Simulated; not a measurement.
CaC2 (R-3m) from a database structure (r2SCAN geometry), in the program:

```cif
data_structure
_symmetry_space_group_name_H-M 'R-3m:H'
_symmetry_Int_Tables_number 166
_cell_length_a 3.8620
_cell_length_b 3.8620
_cell_length_c 11.7833
_cell_angle_alpha 90.000
_cell_angle_beta 90.000
_cell_angle_gamma 120.000
_cell_volume 152.20
loop_
_atom_site_label
_atom_site_type_symbol
_atom_site_symmetry_multiplicity
_atom_site_Wyckoff_symbol
_atom_site_fract_x
_atom_site_fract_y
_atom_site_fract_z
_atom_site_occupancy
Ca1 Ca 3 a 0.00000 0.00000 0.00000 1
C1 C 6 c 0.33333 0.66667 0.21952 1
```

G0W0@r2SCAN with 190 empty bands, a screening cutoff of 140 eV and a 4×4×4 mesh (PAW, contour deformation) gives 5.027 eV over the mesh points, from an r2SCAN gap of 3.099 eV; it sums over 199 bands with 193 plane waves in the screening and a wave cutoff of 500 eV. No extrapolation in bands, cutoff or mesh was made for G0W0. Calculated for a static, non-magnetic cell.

(1) Another run gave a Kohn-Sham gap of 3.099 eV and a G0W0 gap of 5.111 eV, summing over 359 bands with 369 plane waves in the screening and a wave cutoff of 500 eV. What was changed?

(2) Estimate the gap with starting point LDA, with them a wave cutoff of 420 eV.

Answers

(1) Empty bands 350, screening cutoff 210 eV. The counts of bands and plane waves show that both rose or fell; the cutoff follows only within a few eV.

(2) 4.649 eV (-0.378 eV), from a Kohn-Sham gap of 2.537 eV.

Time and hardware: 3 timed runs behind this (inputs of 3 atoms) took 15 to 55 s of wall time each, on 2 threads of AMD EPYC 9R45 (Zen 5). Launch command: `dft run input.yaml --threads 2 --pin off --max-ram 3686MiB --backend cpu --events-out ev --progress --plain --runs-dir out`. The hosts were shared, and the program was a development build.
